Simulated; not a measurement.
# 10B nuclear quadrupole resonance in LiB13C2

Cell: a computed structure from the Materials Project (it need not be an observed phase), atoms as given.

```cif
data_LiB13C2
_symmetry_space_group_name_H-M 'Imma'
_symmetry_Int_Tables_number 74
_cell_length_a 5.6650
_cell_length_b 10.8087
_cell_length_c 8.0280
_cell_angle_alpha 90.000
_cell_angle_beta 90.000
_cell_angle_gamma 90.000
loop_
_atom_site_label
_atom_site_type_symbol
_atom_site_symmetry_multiplicity
_atom_site_Wyckoff_symbol
_atom_site_fract_x
_atom_site_fract_y
_atom_site_fract_z
Li Li 4 e 0.5000 0.7500 0.8022
B3 B 8 h 0.0000 0.1667 0.0128
B4 B 16 j 0.2531 0.0718 0.9490
B7 B 16 j 0.3396 0.0689 0.3411
B13 B 8 h 0.0000 0.9261 0.1777
B18 B 4 e 0.5000 0.7500 0.1359
C C 8 h 0.0000 0.6195 0.3709
```

One atom of each set is listed; the run and its k-mesh use a cell of 32 atoms with edges of 7.30, 7.30, 7.30 Å.

All values are calculated (DFT, r2SCAN, plane waves and PAW, scalar-relativistic, 500 eV cutoff, Γ-centred 7×7×7 k-points, Fermi–Dirac smearing 0.05 eV), not measured.

10B: I = 3, Q = 84.59 mb (year-2017 value). Static lattice, zero field.

Question: At which frequencies do the 10B NQR lines lie?

Answer: The lines follow from diagonalising the quadrupole Hamiltonian. At large η the states mix, and weaker lines appear at sums of the main ones; lines under 5 % of the strongest are left out.

| site | atoms | V_zz (10²¹ V/m²) | C_Q (MHz) | η | line frequencies (MHz) |
| --- | --- | --- | --- | --- | --- |
| B3 | 4 | -0.95 | -1.94 | 0.11 | 0.00001, 0.00197, 0.0429, 0.0775, 0.120, 0.270, 0.272, 0.313, 0.315, 0.484, 0.484, 0.486, 0.486 |
| B4 | 8 | 0.62 | 1.27 | 0.29 | 0.00016, 0.00846, 0.0344, 0.0728, 0.107, 0.155, 0.164, 0.228, 0.236, 0.310, 0.310, 0.318, 0.318 |
| B7 | 8 | -0.75 | -1.53 | 0.67 | 0.00235, 0.0173, 0.0489, 0.136, 0.185, 0.202, 0.219, 0.338, 0.340, 0.342, 0.355, 0.387, 0.389, 0.391 |
| B13 | 4 | 0.54 | 1.10 | 0.38 | 0.00031, 0.0126, 0.0243, 0.0835, 0.108, 0.125, 0.138, 0.209, 0.222, 0.265, 0.265, 0.277, 0.278 |
| B18 | 2 | -5.81 | -11.9 | 0.09 | 0.00005, 0.00832, 0.218, 0.492, 0.710, 1.67, 1.68, 1.89, 1.90, 2.96, 2.96, 2.97, 2.97 |

Question: And for ¹¹B (I = 3/2, Q = 40.59 mb) on B18?

Answer: C_Q scales with Q to -5.70 MHz, with lines at 2.85 MHz.

At B18 V_zz points along the line of its two bonds (within 1°).

Time and hardware: a run of the calculation behind this (32 atoms in its input) took 2.1 min (wall time) on one thread of Intel Xeon 6975P-C (Granite Rapids). The command was `dft run input.yaml --threads 1 --pin off --max-ram 2560MiB --backend cpu --events-out ev --progress --plain --runs-dir out`. The host was shared, so the time is rough. The program was a development build.
